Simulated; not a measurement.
Take a crystal in which Cu has been replaced by Au on all its sites, with the cell rescaled by a rough guess (in some cases also distorted within its space group) and nothing relaxed:

```
Au S
1.0
     0.00000    2.92139    2.92139
     2.92139    0.00000    2.92139
     2.92139    2.92139    0.00000
Au S
2 1
Cartesian
  4.3821 4.3821 4.3821
  1.4607 1.4607 1.4607
  0.0000 0.0000 0.0000
```

Level of theory: DFT PBEsol, scalar-relativistic, plane waves, PAW.

Plane waves to 420 eV, a k mesh through Γ of 12×12×12 on the computed 3-atom cell and Gaussian smearing (0.10 eV); no spin polarisation.

Problem. What pressure does the cell carry?

Solution. The pressure is 18.9 GPa (positive in compression), so the cell would expand.

Problem. Is it a metal on this mesh?

Solution. Yes, a band crosses the Fermi level.

Problem. What is its energy against the elements in their standard states?

Solution. +0.533 eV/atom at this unrelaxed geometry, with the elements in the same functional.

Spin-orbit coupling is left out, which matters for the bands of heavy elements.

Run times: 3 timed runs behind this needed 0.79 to 4.3 s of wall time each, on 1 to 8 threads (processor not recorded). Of these: PBEsol single point, 2.5 s on one thread. The program was a development build.
